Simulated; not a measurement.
Below is the output of a Python script on the program, Python API that makes a projected density of states of Ga2AsP, space group R3m. Write a script that gives it. Use: r2SCAN, PAW, the default cutoff (500 eV here), 6×6×6 k-points, fixed occupations.

Input file `ga2asp.vasp`:
```text
Ga2AsP
1.0
   1.96510944    1.13455646    6.41726487
  -1.96510944    1.13455646    6.41726487
   0.00000000   -2.26911293    6.41726487
Ga P As
2 1 1
Direct
   0.99755570    0.99755570    0.99755570
   0.50249104    0.50249104    0.50249104
   0.62501978    0.62501978    0.62501978
   0.12493347    0.12493347    0.12493347
```

```console
$ python pdos_ga2asp.py
DeckWarning: basis.ecutwfc = 500 eV, auto-derived from the records' recommended cutoffs: set by Ga (their level for a meta-GGA)
density residual by iteration (eV): 3.6e-02 2.5e-03 1.3e-03 7.7e-05 4.6e-06 9.4e-07 3.9e-08
E-EF      Ga 4S    Ga 4P    Ga 3D     P 3S     P 3P    As 4S    As 4P    As 3D
 -8.0     0.000    0.000    0.000    0.000    0.000    0.000    0.000    0.000
 -7.0     0.040    0.003    0.000    0.001    0.028    0.000    0.012    0.000
 -6.0     0.519    0.155    0.009    0.077    0.321    0.070    0.356    0.000
 -5.0     0.157    0.064    0.005    0.039    0.159    0.040    0.112    0.000
 -4.0     0.098    0.405    0.008    0.037    0.461    0.025    0.300    0.000
 -3.0     0.099    0.697    0.011    0.027    0.721    0.027    0.639    0.000
 -2.0     0.060    0.815    0.019    0.015    0.906    0.018    1.042    0.000
 -1.0     0.008    0.249    0.009    0.002    0.288    0.002    0.524    0.000
  0.0     0.000    0.000    0.000    0.000    0.000    0.000    0.000    0.000
  1.0     0.000    0.000    0.000    0.000    0.000    0.000    0.000    0.000
  2.0     0.184    0.257    0.002    0.083    0.085    0.046    0.043    0.000
  3.0     0.697    0.875    0.006    0.165    0.410    0.184    0.380    0.001
  4.0     0.248    0.697    0.002    0.132    0.197    0.086    0.219    0.000
  5.0     0.280    1.888    0.006    0.066    0.435    0.105    0.525    0.001
  6.0     0.077    1.163    0.003    0.030    0.250    0.022    0.302    0.001
```
(Warnings from the package without file and line.)

One script that gives this output:

Script `pdos_ga2asp.py`:
```python
import dft as az
from ase.io import read
import numpy as np

atoms = read("ga2asp.vasp", format="vasp")
structure = az.Crystal.from_ase(atoms)

job = (
    structure.calculation()
    .functional("r2scan")
    .kpoints(mesh=(6, 6, 6))
    .occupations("Fixed")
    .scf(extra_bands=14)
    .density_of_states(projected=True, energy_step=0.05)
)
history = []
res = job.session().plan().execute(on_event=lambda event: history.append(event["data"]["dr2_ev"]) if event["event"] == "scf_iter" else None)
data = res.report
print("density residual by iteration (eV):", " ".join(f"{value:.1e}" for value in history[:40]))

dos = res.density_of_states()
energy = np.asarray(dos.energies_ev) - dos.fermi_ev
curves = {}
for site in res.projected_density_of_states().sites:
    for shell in site.shells:
        weight = sum(np.sum(curve.g_bin_mean_per_ev, axis=0) for curve in shell.curves)
        name = f"{site.species} {shell.label}"
        curves[name] = curves.get(name, 0) + weight

print("E-EF   " + " ".join(f"{name:>8s}" for name in curves))
for e in np.arange(-8, 6 + 0.1, 1.0):
    print(f"{e:5.1f}  " + " ".join(f"{np.interp(e, energy, g):8.3f}" for g in curves.values()))
```

What to keep in mind:
- Semilocal gaps usually lie well under measured ones.
- Under fixed occupations the level called the Fermi level is the highest filled one on the SCF mesh; off the mesh a filled band can lie a little above it.
- The crystal has a gap of about 1.46 eV on the mesh; bins of finite width blur the band edges.
- The structure comes from a database of computed cells and needn't be a stable or known phase.
- Curves are summed over the cell's atoms. Only shells that the potentials hold have channels, so projections don't add up to the total, least of all where a shell is missing (p of most metals); heights and places of peaks move with the mesh.
- The density of states is complete only as far up as bands were computed.
- Run time: 8.6 s on 1 thread of AMD EPYC 9R45 96-Core Processor (Zen 5), on a shared host, peak memory 0.65 GiB.
